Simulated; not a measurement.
One structure, 3 elements: ZrO2, ZrS2, ZrSe2

Plane-wave DFT with scalar-relativistic PAW potentials, cutoff 420 eV, Γ-centred meshes chosen by cell and gap, Gaussian smearing with energies taken to zero width. Every cell was relaxed (cell and atoms) in a run of its own, within the symmetry of its start. Functional: PBE.

All members share space group Fm-3m and the same sites; only the element on one set of sites changes (O, S, Se). Members needn't be the stable form of their composition. Energies over the elements, where given, are against the elements' standard states in the same functional (H₂, N₂, O₂ and halogens uncorrected, Hg as a solid). The first member:

Space group Fm-3m (No. 225). a = 5.116 Å, b = 5.116 Å, c = 5.116 Å, α = 90.00°, β = 90.00°, γ = 90.00°
```tsv
atom	site	symmetry	x	y	z
Zr	4a	m-3m	0.0000	0.0000	0.0000
O	8c	-43m	0.2500	0.7500	0.7500
```

| compound | V (Å³/atom) | a (Å) | gap on mesh (eV) | energy over elements (eV/atom) |
| --- | --- | --- | --- | --- |
| ZrO2 | 11.16 | 5.116 | 3.32 | -3.349 |
| ZrSe2 | 23.93 | 6.597 | 0.00 | -1.025 |

Predict the member with S.

V (Å³/atom) 20.47, a (Å) 6.263, gap on mesh (eV) 0.00, energy over elements (eV/atom) -1.285. Interpolating linearly in period between O and Se would give 17.54 Å³/atom (14.3 % too small), with -2.187 eV/atom over the elements. Over the whole series the volume grows at each step down the group; a gap opens only for O (gaps under about 0.1 eV aren't resolved; a zero can be real, or an error of the semilocal functional, which closes small gaps); binding against the elements weakens. Less electronegative, larger anions gain less from charge transfer and lattice energy, in line with the weaker binding.

Timing: 7 timed runs behind this (inputs of 2 to 32 atoms) took 1.9 to 39 s of wall time each (median 11 s), on 1 to 10 threads of various Arm Neoverse and Intel Xeon processors (where recorded). Some hosts were shared, and the program was a development build.
